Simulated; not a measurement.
A run on SrC$_{2}$ that went wrong

The input below was meant for crystalline SrC$_{2}$, with PBE, plane waves and PAW.

```yaml
crystal:
  lattice:
    - [-2.05715, 2.05715, 3.383]
    - [2.05715, -2.05715, 3.383]
    - [2.05715, 2.05715, -3.383]
  atoms:
    - { symbol: Sr, position: [0.0, 0.0, 0.0] }
    - { symbol: C, position: [0.412, 0.412, 0.0] }
    - { symbol: C, position: [0.588, 0.588, 0.0] }
basis:
  ecutwfc: 420
kpoints:
  mp_grid: { grid: [10, 10, 10] }
hamiltonian:
  xc: pbe
scf:
  occupations: { method: gaussian, width: 0.02 }
  max_iter: 1
output:
  forces: true
  stress: true
  eigenvalues: true
```

Output, shortened (HF is the Harris–Foulkes energy, dr2 the density residual in eV):

```text
Pseudopotential: Sr, paw, valence charge 10, recommended cutoff 420 eV (normal)
Pseudopotential: C, paw, valence charge 4, recommended cutoff 420 eV (normal)
Crystal: 3 atoms, lattice volume = 57.266 Å³
Basis set: ecut = 420 eV, 1143 PW (Γ), exchange–correlation on 60×60×60 points (8 copies of the dense FFT grid, shifted against one another)
Bands: 13, of which v1, the nominal top of the filled ones, is band 9 counted from 1 (8 counted from 0)
Symmetry: 16 space group operations
Space group: I4/mmm (ITA 139), of the structure as read, at distance tolerance 3.9e-5 Å
k-points: 102 of 1000
Initial density: superposition of atomic densities, corrected by the library's trained network
SCF iter   1: HF=-4045.828109 eV  Δρ=1.72e-3  dr2=6.31e-4
Error: did not converge after 1 iterations: dr2 = 6.31e-4 (threshold 1.00e-7), under the density mixer `msr1`, which `scf.mixing.algorithm: auto` chose by the deck's other keys (type `scf.mixing.algorithm: msr1` to keep it); raise `scf.max_iter`, which need not help a stalled SCF …
```

**Question.** Which fault does the input hold?
A. Starting moments without spin polarisation
B. No spin polarisation on a magnet
C. A Hubbard U on a species that isn't in the cell
D. Too few SCF iterations allowed
E. A smearing that washes the moments out

**Answer.** D. The limit came before the density residual met its threshold. The cure is a higher or no limit.

The change to the input:

```diff
 scf:
-  max_iter: 1
```

With the mended input the run converges and gives a pressure of 7.05 GPa, a largest force of 6.554 eV/Å, a gap on the mesh of 1.92 eV.

Run times: of two timed runs behind this (inputs of 3 atoms; 1 unconverged or failed), the shorter lasted 1 s of wall time and the longer 3 s, on 2 threads (processor not recorded). The program was a development build.
